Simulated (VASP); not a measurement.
# LiO (P6_3/mmc) in VASP: further runs

One crystal, LiO, is run at these levels: PBE; tasks: relaxation of cell and atoms.

Program: VASP 6.6.1. These are calculated values, not measurements. Logs are shortened: lines on timing, memory, paths and dates and some standing lists are left out, and cuts for length are marked.

## 1. The structure

Symmetry: P6_3/mmc, No. 194, hexagonal system. The conventional cell has a = 3.164 Å, b = 3.164 Å, c = 7.724 Å, α = 90.00°, β = 90.00°, γ = 120.00°. Li (site symmetry -6m2) is surrounded by 6 O at 2.00 Å. Around Li (site symmetry -3m) lie 6 O at 2.15 Å. Around O (site symmetry 3m) lie 1 O at 1.61 Å.

## 2. Relaxation of cell and atoms, PBE

The input, INCAR:

```
SYSTEM = LiO
PREC = Accurate
ENCUT = 520
EDIFF = 1E-6
ISMEAR = 0
SIGMA = 0.1
LREAL = .FALSE.
LASPH = .TRUE.
NELM = 120
ALGO = Normal
ISIF = 3
LWAVE = .FALSE.
LCHARG = .FALSE.
GGA = PE
IBRION = 2
NSW = 90
EDIFFG = -0.01
KPAR = 4
```

The input, KPOINTS:

```
Automatic mesh
0
G
  10 10 4
  0 0 0
```

The input, POSCAR:

```
LiO
1.0
    3.1640000000      0.0000000000      0.0000000000
   -1.5820000000      2.7401043800      0.0000000000
    0.0000000000      0.0000000000      7.7240000000
Li O
4 4
Direct
    0.3333333300      0.6666666700      0.2500000000
    0.6666666700      0.3333333300      0.7500000000
    0.0000000000      0.0000000000      0.0000000000
    0.0000000000      0.0000000000      0.5000000000
    0.3333333300      0.6666666700      0.8539000000
    0.6666666700      0.3333333300      0.3539000000
    0.3333333300      0.6666666700      0.6461000000
    0.6666666700      0.3333333300      0.1461000000
```

Potentials or basis: VASP PAW PBE potentials, release 64 (Li_sv, O).

Command:

```bash
$ cat potpaw_PBE.64/Li_sv/POTCAR potpaw_PBE.64/O/POTCAR > POTCAR
$ mpirun -np 4 vasp_std > vasp.out
```

OUTCAR:

```text
SYSTEM = LiO
   PREC = Accurate
   ENCUT = 520
   EDIFF = 1E-6
   ISMEAR = 0
   LREAL = .FALSE.
   LASPH = .TRUE.
   NELM = 120
   ISIF = 3
   GGA = PE
   IBRION = 2
   NSW = 90
   EDIFFG = -0.01

 ion  position               nearest neighbor table
   1  0.333  0.667  0.250-   6 2.00   8 2.00   6 2.00   8 2.00   6 2.00   8 2.00
   2  0.667  0.333  0.750-   5 2.00   7 2.00   5 2.00   7 2.00   5 2.00   7 2.00
   3  0.000  0.000  0.000-   5 2.15   8 2.15   8 2.15   5 2.15   8 2.15   5 2.15
   4  0.000  0.000  0.500-   6 2.15   7 2.15   6 2.15   7 2.15   6 2.15   7 2.15
   5  0.333  0.667  0.854-   7 1.61   2 2.00   2 2.00   2 2.00   3 2.15   3 2.15   3 2.15
   6  0.667  0.333  0.354-   8 1.61   1 2.00   1 2.00   1 2.00   4 2.15   4 2.15   4 2.15
   7  0.333  0.667  0.646-   5 1.61   2 2.00   2 2.00   2 2.00   4 2.15   4 2.15   4 2.15
   8  0.667  0.333  0.146-   6 1.61   1 2.00   1 2.00   1 2.00   3 2.15   3 2.15   3 2.15

  LATTYP: Found a hexagonal cell.
 ALAT       =     3.1640000000
 C/A-ratio  =     2.4412136536

  Lattice vectors:

 A1 = (   3.1640000000,   0.0000000000,   0.0000000000)
 A2 = (  -1.5820000000,   2.7401043800,   0.0000000000)
 A3 = (   0.0000000000,   0.0000000000,   7.7240000000)

Analysis of symmetry for initial positions (statically):
=====================================================================
 Subroutine PRICEL returns:
 Original cell was already a primitive cell.

 Routine SETGRP: Setting up the symmetry group for a
 hexagonal supercell.

 Subroutine GETGRP returns: Found 24 space group operations
 (whereof 12 operations were pure point group operations)
 out of a pool of 24 trial point group operations.

The static configuration has the point symmetry D_3d.
 The point group associated with its full space group is D_6h.

Analysis of symmetry for dynamics (positions and initial velocities):
=====================================================================
 Subroutine PRICEL returns:
 Original cell was already a primitive cell.

 Routine SETGRP: Setting up the symmetry group for a
 hexagonal supercell.

 Subroutine GETGRP returns: Found 24 space group operations
 (whereof 12 operations were pure point group operations)
 out of a pool of 24 trial point group operations.

The dynamic configuration has the point symmetry D_3d.
 The point group associated with its full space group is D_6h.

 Subroutine INISYM returns: Found 24 space group operations
[... 118 lines left out ...]
   TEBEG  =    0.0;   TEEND  =   0.0 temperature during run
   PSTRESS=    0.0 pullay stress
   NELECT =      36.0000    total number of electrons
   NUPDOWN=      -1.0000    fix difference up-down
   EMIN   =  10.00;   EMAX   =-10.00  energy-range for DOS
   EFERMI =   0.00;   METHOD = LEGACY
   ISMEAR =     0;   SIGMA  =   0.10  broadening in eV -4-tet -1-fermi 0-gaus
   EFERMI_NEDOS =   21; number of points for ismear=-14 and -15
   IALGO  =     38    algorithm
   IMIX   =      4    mixing-type and parameters
     AMIX     =   0.40;   BMIX     =  1.00
     AMIX_MAG =   1.60;   BMIX_MAG =  1.00
  volume/ion in A,a.u.               =       8.37        56.49
  Fermi-wavevector in a.u.,A,eV,Ry     =   1.331150  2.515509 24.108990  1.771961
  Thomas-Fermi vector in A             =   2.460183
   LORBIT       =      0    0 simple, 1 ext, 2 COOP (PROOUT), +10 PAW based schemes
   GGA     = PE    functional components
   LHFCALC =     F    Hartree Fock is set to
   AEXX    =    0.0000 exact exchange contribution
   IVDW    =     0    specifies the selected vdW correction
   LEPSILON=     F    determine dielectric tensor
   LRPA    =     F    only Hartree local field effects (RPA)
 conjugate gradient relaxation of ions
 non-spin polarized calculation
 Gauss-broadening in eV      SIGMA  =   0.10
  energy-cutoff  :      520.00
  volume of cell :       66.96
 maximum number of plane-waves:      1820
 NGX is ok and might be reduce to    24
   NGX = 11   NGY = 11   NGZ = 29

--------------------------------------- Ionic step        1  -------------------------------------------

 number of electron      35.9999999 magnetization

 Free energy of the ion-electron system (eV)
  ---------------------------------------------------
  ext. energy  EPLUGINS =         0.00000000
  ---------------------------------------------------
  free energy    TOTEN  =       -38.88005323 eV

  energy without entropy =      -38.88005323  energy(sigma->0) =      -38.88005323

------------------------ aborting loop because EDIFF is reached ----------------------------------------

  FORCE on cell =-STRESS in cart. coord.  units (eV):
  Direction    XX          YY          ZZ          XY          YZ          ZX
  --------------------------------------------------------------------------------------
  -------------------------------------------------------------------------------------
  Total       -0.1524018     -0.1524018     -2.8189057      0.0000000     -0.0000000      0.0000000
  in kB       -3.6463194     -3.6463194    -67.4443050      0.0000000     -0.0000000      0.0000000
  external PRESSURE =     -24.9123146 kB  Pullay stress =       0.0000000 kB
[... 197 lines left out ...]
--------------------------------------- Ionic step        6  -------------------------------------------

 number of electron      35.9999991 magnetization

 Free energy of the ion-electron system (eV)
  ---------------------------------------------------
  ext. energy  EPLUGINS =         0.00000000
  ---------------------------------------------------
  free energy    TOTEN  =       -38.93144472 eV

  energy without entropy =      -38.93144472  energy(sigma->0) =      -38.93144472

 E-fermi :   2.9545     XC(G=0): -10.0577

 val. band max:        2.4455989622   @ k =   0.1000  -0.0000   0.0000
 cond. band min:       4.4901356100   @ k =   0.0000   0.0000   0.0000
 fundamental gap:      2.0445366478
 Fermi energy:         2.9545297832

 k-point     1 :       0.0000    0.0000    0.0000
  band No.  band energies     occupation
      1     -41.6675      2.00000
      2     -41.6608      2.00000
      3     -41.2577      2.00000
      4     -41.2519      2.00000
      5     -18.1255      2.00000
      6     -17.9363      2.00000
[... 613 lines left out ...]
     22      11.3975      0.00000
     23      12.7834      0.00000

 [... further k-points ...]

------------------------ aborting loop because EDIFF is reached ----------------------------------------

  FORCE on cell =-STRESS in cart. coord.  units (eV):
  Direction    XX          YY          ZZ          XY          YZ          ZX
  --------------------------------------------------------------------------------------
  -------------------------------------------------------------------------------------
  Total        0.0448817      0.0448817      0.0742922      0.0000000     -0.0000000      0.0000000
  in kB        1.0850817      1.0850817      1.7961262      0.0000000     -0.0000000      0.0000000
  external PRESSURE =       1.3220965 kB  Pullay stress =       0.0000000 kB
[... 23 lines left out ...]
  FREE ENERGIE OF THE ION-ELECTRON SYSTEM (eV)
  ---------------------------------------------------
  free  energy   TOTEN  =       -38.9314447161 eV

  energy  without entropy=      -38.9314447161  energy(sigma->0) =      -38.93144472

 reached required accuracy - stopping structural energy minimisation
```

CONTCAR:

```text
LiO
   1.00000000000000
     3.1573592871059679    0.0000000000000000    0.0000000000000000
    -1.5786796435529840    2.7343533539192646    0.0000000000000000
    -0.0000000000000000   -0.0000000000000000    7.6760635983524139
  Li              O
     4     4
Direct
     0.3333333300000021    0.6666666699999979    0.2500000000000000
     0.6666666699999979    0.3333333300000021    0.7500000000000000
     0.0000000000000000    0.0000000000000000    1.0000000000000000
     0.0000000000000000    0.0000000000000000    0.5000000000000000
     0.3333333300000021    0.6666666699999979    0.8508871229865820
     0.6666666699999979    0.3333333300000021    0.3508871229865819
     0.3333333300000021    0.6666666699999979    0.6491128770134180
     0.6666666699999979    0.3333333300000021    0.1491128770134180

  0.00000000E+00  0.00000000E+00  0.00000000E+00
  0.00000000E+00  0.00000000E+00  0.00000000E+00
  0.00000000E+00  0.00000000E+00  0.00000000E+00
  0.00000000E+00  0.00000000E+00  0.00000000E+00
  0.00000000E+00  0.00000000E+00  0.00000000E+00
  0.00000000E+00  0.00000000E+00  0.00000000E+00
  0.00000000E+00  0.00000000E+00  0.00000000E+00
  0.00000000E+00  0.00000000E+00  0.00000000E+00
```

It took 73 s on 4 MPI ranks of Intel Xeon Platinum 8559C (Emerald Rapids), shared host; peak memory 0.2 GiB.

These settings aren't checked as converged: the numbers below hold their error.

What came out:

| Property | Result |
| --- | --- |
| Free energy | -38.9314 eV |
| Relaxed volume | 8.28 Å³/atom |
| Relaxed cell | a = 3.157 Å, b = 3.157 Å, c = 7.676 Å, α = 90.00°, β = 90.00°, γ = 120.00° |
| Space group after relaxing (to 0.05 Å) | P6_3/mmc (No. 194) |
| Energy gained by relaxing | 6.4 meV/atom |
| Ionic steps | 6 |
| Largest force after relaxing | 0.009 eV/Å |
| Band gap on the k mesh | 2.04 eV, indirect (least direct gap 2.05 eV) |

Caveat: the cutoff is under 1.25 times the usual one of these potentials, so pressure, stress and relaxed cells hold a basis-set (Pulay) error.

## 3. Relaxation of cell and atoms, PBE

This run uses another cell than the first one, of 8.28 Å³/atom, 0.990 times its volume.

Changes to INCAR since step 2:

```diff
@@ -3,3 +3,3 @@
 ENCUT = 520
-EDIFF = 1E-6
+EDIFF = 1E-7
 ISMEAR = 0
@@ -15,4 +15,5 @@
 IBRION = 2
-NSW = 90
-EDIFFG = -0.01
+NSW = 60
+EDIFFG = -0.005
+POTIM = 0.3
 KPAR = 4
```

KPOINTS is that of step 2.

The input, POSCAR:

```
LiO                                     
1.0
    3.1573592871      0.0000000000      0.0000000000
   -1.5786796436      2.7343533539      0.0000000000
   -0.0000000000     -0.0000000000      7.6760635984
  Li              O             
     4     4
Direct
     0.3333333300000021    0.6666666699999979    0.2500000000000000
     0.6666666699999979    0.3333333300000021    0.7500000000000000
     0.0000000000000000    0.0000000000000000    1.0000000000000000
     0.0000000000000000    0.0000000000000000    0.5000000000000000
     0.3333333300000021    0.6666666699999979    0.8508871229865820
     0.6666666699999979    0.3333333300000021    0.3508871229865819
     0.3333333300000021    0.6666666699999979    0.6491128770134180
     0.6666666699999979    0.3333333300000021    0.1491128770134180
```

Potentials or basis: VASP PAW PBE potentials, release 64 (Li_sv, O).

Command:

```bash
$ cat potpaw_PBE.64/Li_sv/POTCAR potpaw_PBE.64/O/POTCAR > POTCAR
$ mpirun -np 4 vasp_std > vasp.out
```

OUTCAR:

```text
SYSTEM = LiO
   PREC = Accurate
   ENCUT = 520
   EDIFF = 1E-7
   ISMEAR = 0
   LREAL = .FALSE.
   LASPH = .TRUE.
   NELM = 120
   ISIF = 3
   GGA = PE
   IBRION = 2
   NSW = 60
   EDIFFG = -0.005
   POTIM = 0.3

 ion  position               nearest neighbor table
   1  0.333  0.667  0.250-   6 1.98   8 1.98   6 1.98   8 1.98   6 1.98   8 1.98
   2  0.667  0.333  0.750-   5 1.98   7 1.98   5 1.98   7 1.98   5 1.98   7 1.98
   3  0.000  0.000  0.000-   5 2.15   8 2.15   8 2.15   5 2.15   8 2.15   5 2.15
   4  0.000  0.000  0.500-   6 2.15   7 2.15   6 2.15   7 2.15   6 2.15   7 2.15
   5  0.333  0.667  0.851-   7 1.55   2 1.98   2 1.98   2 1.98   3 2.15   3 2.15   3 2.15
   6  0.667  0.333  0.351-   8 1.55   1 1.98   1 1.98   1 1.98   4 2.15   4 2.15   4 2.15
   7  0.333  0.667  0.649-   5 1.55   2 1.98   2 1.98   2 1.98   4 2.15   4 2.15   4 2.15
   8  0.667  0.333  0.149-   6 1.55   1 1.98   1 1.98   1 1.98   3 2.15   3 2.15   3 2.15

  LATTYP: Found a hexagonal cell.
 ALAT       =     3.1573592871
 C/A-ratio  =     2.4311656991

  Lattice vectors:

 A1 = (   3.1573592871,   0.0000000000,   0.0000000000)
 A2 = (  -1.5786796436,   2.7343533539,   0.0000000000)
 A3 = (   0.0000000000,   0.0000000000,   7.6760635984)

Analysis of symmetry for initial positions (statically):
=====================================================================
 Subroutine PRICEL returns:
 Original cell was already a primitive cell.

 Routine SETGRP: Setting up the symmetry group for a
 hexagonal supercell.

 Subroutine GETGRP returns: Found 24 space group operations
 (whereof 12 operations were pure point group operations)
 out of a pool of 24 trial point group operations.

The static configuration has the point symmetry D_3d.
 The point group associated with its full space group is D_6h.

Analysis of symmetry for dynamics (positions and initial velocities):
=====================================================================
 Subroutine PRICEL returns:
 Original cell was already a primitive cell.

 Routine SETGRP: Setting up the symmetry group for a
 hexagonal supercell.

[... 149 lines left out ...]
 non-spin polarized calculation
 Gauss-broadening in eV      SIGMA  =   0.10
  energy-cutoff  :      520.00
  volume of cell :       66.27
 maximum number of plane-waves:      1804
 NGX is ok and might be reduce to    24
   NGX = 11   NGY = 11   NGZ = 29

--------------------------------------- Ionic step        1  -------------------------------------------

 number of electron      35.9999991 magnetization

 Free energy of the ion-electron system (eV)
  ---------------------------------------------------
  ext. energy  EPLUGINS =         0.00000000
  ---------------------------------------------------
  free energy    TOTEN  =       -38.92993585 eV

  energy without entropy =      -38.92993585  energy(sigma->0) =      -38.92993585

------------------------ aborting loop because EDIFF is reached ----------------------------------------

  FORCE on cell =-STRESS in cart. coord.  units (eV):
  Direction    XX          YY          ZZ          XY          YZ          ZX
  --------------------------------------------------------------------------------------
  -------------------------------------------------------------------------------------
  Total        0.0347685      0.0347685      0.0680671     -0.0000000     -0.0000000      0.0000000
  in kB        0.8405798      0.8405798      1.6456239     -0.0000000     -0.0000000      0.0000000
  external PRESSURE =       1.1089278 kB  Pullay stress =       0.0000000 kB
[... 113 lines left out ...]
--------------------------------------- Ionic step        4  -------------------------------------------

 number of electron      35.9999992 magnetization

 Free energy of the ion-electron system (eV)
  ---------------------------------------------------
  ext. energy  EPLUGINS =         0.00000000
  ---------------------------------------------------
  free energy    TOTEN  =       -38.92996212 eV

  energy without entropy =      -38.92996212  energy(sigma->0) =      -38.92996212

 E-fermi :   2.9448     XC(G=0): -10.0543

 val. band max:        2.4381157167   @ k =   0.1000  -0.0000   0.0000
 cond. band min:       4.4759292067   @ k =   0.0000   0.0000   0.0000
 fundamental gap:      2.0378134900
 Fermi energy:         2.9448054649

 k-point     1 :       0.0000    0.0000    0.0000
  band No.  band energies     occupation
      1     -41.6749      2.00000
      2     -41.6683      2.00000
      3     -41.2636      2.00000
      4     -41.2579      2.00000
      5     -18.1221      2.00000
      6     -17.9327      2.00000
[... 613 lines left out ...]
     22      11.3890      0.00000
     23      12.7745      0.00000

 [... further k-points ...]

------------------------ aborting loop because EDIFF is reached ----------------------------------------

  FORCE on cell =-STRESS in cart. coord.  units (eV):
  Direction    XX          YY          ZZ          XY          YZ          ZX
  --------------------------------------------------------------------------------------
  -------------------------------------------------------------------------------------
  Total        0.0127013      0.0127013      0.0056106     -0.0000000     -0.0000000      0.0000000
  in kB        0.3068384      0.3068384      0.1355405     -0.0000000     -0.0000000      0.0000000
  external PRESSURE =       0.2497391 kB  Pullay stress =       0.0000000 kB
[... 23 lines left out ...]
  FREE ENERGIE OF THE ION-ELECTRON SYSTEM (eV)
  ---------------------------------------------------
  free  energy   TOTEN  =       -38.9299621225 eV

  energy  without entropy=      -38.9299621225  energy(sigma->0) =      -38.92996212

 reached required accuracy - stopping structural energy minimisation
```

Run time: 33 s. Hardware: 4 MPI ranks of Intel Xeon Platinum 8559C (Emerald Rapids), shared host; peak memory 0.2 GiB.

The run converged, but some of its settings lie outside the range that counts as converged, so its numbers aren't taken as properties of the crystal.

What came out:

- Free energy: -38.9300 eV
- Relaxed volume: 8.29 Å³/atom
- Relaxed cell: a = 3.158 Å, b = 3.158 Å, c = 7.678 Å, α = 90.00°, β = 90.00°, γ = 120.00°
- Space group after relaxing (to 0.05 Å): P6_3/mmc (No. 194)
- Energy gained by relaxing: 0.0 meV/atom
- Ionic steps: 4
- Largest force after relaxing: 0.004 eV/Å
- Band gap on the k mesh: 2.04 eV, indirect (least direct gap 2.05 eV)

Caveat: the cutoff is under 1.25 times the usual one of these potentials, so pressure, stress and relaxed cells hold a basis-set (Pulay) error.
